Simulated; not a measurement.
# Ga2SeS: the cost of one run

Method: DFT PBE+D3(BJ), scalar-relativistic, plane waves, PAW.

18 further runs of the same task are left out: 18 set aside as unsound or not needed.

### 1 The structure to begin with

Symmetry: P3m1, No. 156, trigonal system. The conventional cell has a = 3.559 Å, b = 3.559 Å, c = 35.416 Å, α = 90.00°, β = 90.00°, γ = 120.00°. Around S (site symmetry 3m) lie 3 Ga at 2.28 Å. Around Ga (site symmetry 3m) lie 3 S at 2.28 Å and 1 Ga at 2.29 Å. Around Ga (site symmetry 3m) lie 1 Ga at 2.29 Å and 3 Se at 2.35 Å. Se (site symmetry 3m) has 3 Ga at 2.35 Å as nearest neighbours.

As a file:

```cif
data_structure
_symmetry_space_group_name_H-M 'P 1'
_symmetry_Int_Tables_number 1
_cell_length_a 3.5590
_cell_length_b 3.5590
_cell_length_c 35.4163
_cell_angle_alpha 90.000
_cell_angle_beta 90.000
_cell_angle_gamma 120.000
_cell_volume 388.50
loop_
_atom_site_label
_atom_site_type_symbol
_atom_site_fract_x
_atom_site_fract_y
_atom_site_fract_z
_atom_site_occupancy
S1 S 0.66667 0.33333 0.43769 1
Ga1 Ga 0.33333 0.66667 0.46541 1
Ga2 Ga 0.33333 0.66667 0.53002 1
Se1 Se 0.66667 0.33333 0.56226 1
```

This is the geometry of the first run shown, built on a cell relaxed beforehand with the same method.

### 2 Plan of the line

Atoms count from 1 in the order of the input.

The lattice constant and the thickness of a sheet are varied, nothing relaxed.

- lattice constant a of the sheet (both vectors scaled alike): 7 values from 3.497 to 3.865 Å
- thickness: height of Se4 above S1, all heights scaled alike: 7 values from 4.412 to 5.026 Å

Nothing else is relaxed. Points are written as (first, second).

### 3 Point (3.559 Å, 4.412 Å)

Along c the cell is not periodic, so the sheet has no images above or below.

input.yaml reads:

```yaml
crystal:
  lattice:
    - [3.559, 0.0, 0.0]
    - [-1.7795, 3.0821844121, 0.0]
    - [0.0, 0.0, 35.4162695725]
  atoms:
    - { symbol: S, position: [0.6666666667, 0.3333333333, 0.4376861151] }
    - { symbol: Ga, position: [0.3333333333, 0.6666666667, 0.4654079889] }
    - { symbol: Ga, position: [0.3333333333, 0.6666666667, 0.5300150041] }
    - { symbol: Se, position: [0.6666666667, 0.3333333333, 0.5622616295] }
  periodic: [true, true, false]
basis:
  ecutwfc: 420
kpoints:
  mp_grid: { grid: [9, 9, 1] }
hamiltonian:
  xc: pbe
  dispersion: d3bj
scf:
  occupations: { method: gaussian, width: 0.02 }
output:
  forces: true
  stress: true
  eigenvalues: true
```

Run with:

```sh
> dft run input.yaml --threads 1 --pin off --max-ram 3072MiB --backend cpu --events-out ev --progress --plain --runs-dir out
```

What time and memory should one allow on 1 thread of Arm Neoverse N1, shared host?

About 23 s, with a peak of 0.51 GiB.
